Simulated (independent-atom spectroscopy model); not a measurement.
LiAlCl₄: neutron scattering length density

Material: LiAlCl₄, density 1.993 g/cm³ (from a DFT-relaxed cell). Calculated from tabulated bound coherent scattering lengths (real part) and cross sections, with absorption scaled as 1/v; nuclear scattering only.

Input settings:

```yaml
task: "neutron"
elements: ["Li", "Al", "Cl"]
counts: [1, 1, 4]
density: 1.993   # g/cm^3
wavelength: 4.0   # A
hydrogen: "none present"
```

Wavelength 4 Å.

```
Scattering length density                                : 2.72 × 10⁻⁶ Å⁻²
Critical q                                               : 0.0117 Å⁻¹
Absorption coefficient                                   : 3.11 cm⁻¹
Incoherent coefficient                                   : 0.151 cm⁻¹
N × coherent cross section (no crystal structure)        : 0.328 cm⁻¹
1/e length, absorption and incoherent                    : 3.07 mm
X-ray scattering length density at Cu Kα (rₑNΣf₁, Henke) : 16.5 × 10⁻⁶ Å⁻²
```
